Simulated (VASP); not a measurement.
## Cu2O (Cuprite): relaxation of cell and atoms with BLYP+D3

The system is Cu2O (Cuprite).

```
Cu O
1.0
     4.26000    0.00000    0.00000
     0.00000    4.26000    0.00000
     0.00000    0.00000    4.26000
Cu O
4 2
Direct
  0.75000 0.25000 0.75000
  0.75000 0.75000 0.25000
  0.25000 0.75000 0.75000
  0.25000 0.25000 0.25000
  0.50000 0.50000 0.50000
  0.00000 0.00000 0.00000
```

```yaml
Program: VASP 6.6.1
Task: relaxation of cell and atoms
Functional: BLYP
Dispersion: D3
Potentials_or_basis: VASP PAW PBE potentials, release 64 (Cu, O)
Cutoff: 600 eV
k_mesh: 6 × 6 × 6
Occupations: fermi-dirac, width 0.05 eV
Spin: no spin polarisation
Further_INCAR_settings: ALGO = Fast; EDIFF = 1e-06; IBRION = 2; EDIFFG = -0.02; NSW = 40; ISIF = 3
```

| Quantity | Value |
| --- | --- |
| Relaxed volume | 13.43 Å³/atom |
| Relaxed cell | a = 4.319 Å, b = 4.319 Å, c = 4.319 Å, α = 90.00°, β = 90.00°, γ = 90.00° |
| Space group after relaxing (to 0.05 Å) | Pn-3m (No. 224) |
| Energy gained by relaxing | 7.3 meV/atom |
| Ionic steps | 3 |
| Pressure after relaxing | 0.1 GPa |
| Band gap on the k mesh | 0.58 eV, direct |
| Dispersion energy per atom | -0.439 eV |

The path:
| step | energy change (eV) | largest force (eV/Å) | pressure (GPa) | volume (Å³) |
| --- | --- | --- | --- | --- |
| 1 | 0.0000 | 0.0000 | 4.48 | 77.31 |
| 2 | -0.0416 | 0.0000 | -1.06 | 81.41 |
| 3 | -0.0441 | 0.0000 | 0.06 | 80.56 |

Final structure:
```yaml
crystal:
  lattice:
    - [4.31889, 0.00000, 0.00000]
    - [0.00000, 4.31889, 0.00000]
    - [0.00000, 0.00000, 4.31889]
  atoms:
    - { symbol: Cu, position: [0.75000, 0.25000, 0.75000] }
    - { symbol: Cu, position: [0.75000, 0.75000, 0.25000] }
    - { symbol: Cu, position: [0.25000, 0.75000, 0.75000] }
    - { symbol: Cu, position: [0.25000, 0.25000, 0.25000] }
    - { symbol: O, position: [0.50000, 0.50000, 0.50000] }
    - { symbol: O, position: [0.00000, 0.00000, 0.00000] }
```

Levels at points of the mesh, in eV from the valence-band top:
| k point | band 24 | band 25 | band 26 | band 27 | band 28 | band 29 | band 30 | band 31 | band 32 | band 33 |
| --- | --- | --- | --- | --- | --- | --- | --- | --- | --- | --- |
| (0.00, 0.00, 0.00) | -1.49 | -1.49 | 0.00 | 0.00 | 0.00 | 0.58 | 1.60 | 1.60 | 7.74 | 7.74 |
| (0.50, 0.00, 0.00) | -1.59 | -1.12 | -1.12 | -0.36 | -0.36 | 2.30 | 2.30 | 4.43 | 4.43 | 7.17 |
| (0.50, 0.50, 0.00) | -1.39 | -1.13 | -1.13 | -0.61 | -0.61 | 2.08 | 2.08 | 3.91 | 3.91 | 6.79 |
| (0.50, 0.50, 0.50) | -1.54 | -0.92 | -0.54 | -0.54 | -0.54 | 2.73 | 2.73 | 2.73 | 4.83 | 4.83 |

Wall time 3.2 min on 1 thread of Intel(R) Xeon(R) Platinum 8559C (Emerald Rapids) (shared host), peak memory 0.24 GiB.

Caveat: the PAW data sets were made with another functional, which shifts forces and pressure a little. Zero-point motion and thermal expansion aren't in these numbers.
